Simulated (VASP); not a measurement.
TaP:

```xyz
4
Lattice="-1.6558 1.6558 5.6390 1.6558 -1.6558 5.6390 1.6558 1.6558 -5.6390" Properties=species:S:1:pos:R:3 pbc="T T T"
Ta    0.0000    1.6558    2.8121
Ta    0.0000    0.0000   11.2706
P     1.6558    0.0000    1.8796
P     0.0000    0.0000    4.6991
```

The cell is a database's computed one.

Base run:

| Property | Result |
| --- | --- |
| Program | VASP 6.6.1 |
| Functional | PBE |
| Potentials or basis | VASP PAW PBE potentials, release 64 (Ta_pv, P) |
| Cutoff | 520 eV |
| k mesh | 16 × 16 × 16 |
| Occupations | methfessel-paxton, width 0.1 eV |
| Spin | no spin polarisation |

Its results: pressure 5.9 GPa; largest force 0.006 eV/Å.

The run is repeated on the same cell with these changes: functional from PBE to LDA; potentials or basis from VASP PAW PBE potentials, release 64 (Ta_pv, P) to VASP PAW LDA potentials, release 64 (Ta_pv, P). What comes out?

Pressure -3.5 GPa; largest force 0.006 eV/Å.

Wall time of the runs with 4 atoms in the input: LDA band structure, 18 min; PBE band structure, 19 min. They ran on 2 MPI ranks of Intel Xeon Platinum 8175M (Skylake/Cascade Lake). The times give a sense of scale, and aren't a controlled comparison. The hosts were shared with other jobs.
